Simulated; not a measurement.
# RbAu: a tetragonal deformation path

One table from this session's results is given with a row withheld; the runs are named, their logs left out.

Method: DFT r2SCAN, scalar-relativistic, plane waves, PAW.

## The starting structure

It takes space group Pm-3m (No. 221, cubic). The conventional cell has a = 4.098 Å, b = 4.098 Å, c = 4.098 Å, α = 90.00°, β = 90.00°, γ = 90.00°. Around Rb (site symmetry m-3m) lie 8 Au at 3.55 Å. Around Au (site symmetry m-3m) lie 8 Rb at 3.55 Å.

Structure file:

```cif
data_structure
_symmetry_space_group_name_H-M 'P 1'
_symmetry_Int_Tables_number 1
_cell_length_a 4.0980
_cell_length_b 4.0980
_cell_length_c 4.0980
_cell_angle_alpha 90.000
_cell_angle_beta 90.000
_cell_angle_gamma 90.000
_cell_volume 68.82
loop_
_atom_site_label
_atom_site_type_symbol
_atom_site_fract_x
_atom_site_fract_y
_atom_site_fract_z
_atom_site_occupancy
Rb1 Rb 0.50000 0.50000 0.50000 1
Au1 Au 0.00000 0.00000 0.00000 1
```

No relaxation comes first: the listed cell is the starting point.

## The reference cell

Reference values: F = -16442.1088 eV; pressure -0.01 GPa; largest force 0.000 eV/Å; gap on the mesh 0.53 eV. It was computed beforehand with the settings of the runs below.

Set-up of the first run:

At fixed volume and fractional coordinates, lengths along (0.000, 0.000, 1.000) are scaled against those across it; ρ is that ratio over its starting value.

input.yaml

```yaml
crystal:
  lattice:
    - [4.6000810405, 0.0, 0.0]
    - [0.0, 4.6000810405, 0.0]
    - [0.0, 0.0, 3.2522572957]
  atoms:
    - { symbol: Rb, position: [0.5, 0.5, 0.5] }
    - { symbol: Au, position: [0.0, 0.0, 0.0] }
basis:
  ecutwfc: 500
kpoints:
  mp_grid: { grid: [10, 10, 10] }
hamiltonian:
  xc: r2scan
scf:
  occupations: { method: gaussian, width: 0.05 }
output:
  forces: true
  stress: true
  eigenvalues: true
```

Command:

```console
dft run input.yaml --threads 1 --pin off --max-ram 2560MiB --backend cpu --events-out ev --progress --plain --runs-dir out
```

Steps of the session up to this table: At ρ = 0.707; ρ = 1.414; ρ = 0.850; ρ = 1.200; ρ = 0.780; Point ρ = 1.300; ρ = 0.920; At ρ = 1.100; ρ = 0.650; Point ρ = 1.500; Point ρ = 0.960; At ρ = 1.050.

One table of the session follows, with a row left open; its other results are not shown here.

The scan, with free energies counted from the undisturbed cell:

| ρ | ΔE (meV/atom) | pressure (GPa) | gap on the mesh (eV) |
| --- | --- | --- | --- |
| 0.650 | 182.6 | -1.4 | 0.00 |
| 0.707 | 126.3 | -0.8 | 0.00 |
| 0.780 | 62.9 | -0.5 | 0.00 |
| 0.850 | 26.3 | -0.2 | 0.09 |
| 0.920 | ? | ? | ? |
| 0.960 | 1.7 | 0.0 | 0.48 |
| 1.000 | 0.0 | 0.0 | 0.53 |
| 1.050 | 2.5 | 0.0 | 0.43 |
| 1.100 | 9.6 | -0.1 | 0.28 |
| 1.200 | 37.3 | -0.4 | 0.00 |
| 1.300 | 81.4 | -0.7 | 0.00 |
| 1.414 | 149.6 | -1.2 | 0.00 |
| 1.500 | 209.3 | -1.5 | 0.00 |

**Question.** Estimate the row for ρ = 0.920.

Worked estimate for «ΔE (meV/atom)». A straight line through the neighbours (0.850, 26.3) and (0.960, 1.7) gives 26.3 + (1.7 − 26.3) × (0.920 − 0.850) / (0.960 − 0.850) = 10.6; a parabola fitted to 4 rows on both sides gives 6.0.

As computed: ΔE (meV/atom): 6.9; pressure (GPa): -0.1; gap on the mesh (eV): 0.39. In «ΔE (meV/atom)» the line misses by +3.7 and the parabola by -0.9.

Where the gap reads zero, the mesh chosen for the insulator is on the coarse side.

Run times: 12 of the runs behind this (r2SCAN single point; inputs of 2 atoms) needed 17 to 26 s of wall time each (median 20 s), on one thread of Arm Neoverse V2. The hosts were shared with other jobs. The program was a development build.
